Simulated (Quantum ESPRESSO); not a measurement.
## KNbO3: zone-centre phonons under several settings

```
CELL_PARAMETERS angstrom
3.99600 0.00000 0.00000
0.00000 3.99600 0.00000
0.00000 0.00000 4.06300
ATOMIC_POSITIONS crystal
Nb 0.50000 0.50000 0.50000
K 0.00000 0.00000 0.01800
O 0.00000 0.50000 0.54000
O 0.50000 0.00000 0.54000
O 0.50000 0.50000 0.04400
```

Measurements of this composition are mostly on another form, of space group No. 38.

All runs used Quantum ESPRESSO 7.5; k mesh 4 × 4 × 4, shifted; no spin polarisation; cutoff 1143 eV; occupations smeared at first, fixed for the response.

```tsv
level	potentials	geometry	volume (Å³/atom)	pressure (GPa)	lowest optical mode without the field (cm⁻¹)	highest optical mode without the field (cm⁻¹)	sum of the Born charges (e)
AM05	PseudoDojo 0.4.1 SR PBE standard	given cell, atoms relaxed	12.98	-1.4	149i	567	0.12
BLYP	PseudoDojo 0.4.1 SR PBE standard	relaxed cell	?	0.2	?	?	?
PBEsol	PseudoDojo 0.4.1 SR PBEsol standard	relaxed cell	12.74	0.0	85i	550	0.15
PBEsol	PseudoDojo 0.4.1 SR PBEsol standard	given cell, atoms relaxed	12.98	-2.6	126i	558	0.13
```

Question: What stands in the row left open?

Answer: Volume 13.98 Å³/atom; lowest optical mode without the field 86i cm⁻¹; highest optical mode without the field 660 cm⁻¹; sum of the Born charges 0.00 e.

Values marked i are imaginary: the cell is unstable against those modes at that level, or the meshes are too thin.

Caveats: some modes are imaginary; the potentials were made for another functional, which shifts forces and pressure (some runs).

For the row left open. Caveat: the potentials were made for another functional, which shifts forces and pressure; some modes are imaginary.

Wall time of the runs: AM05 phonon run, 13 min on one thread of Arm Neoverse V2; BLYP phonon run, 16 min on one thread of Arm Neoverse V2; PBEsol phonon run (2 runs), 17 to 18 min each on one thread of Arm Neoverse V1. This isn't a like-for-like benchmark. The hosts were shared, so the times are rough.
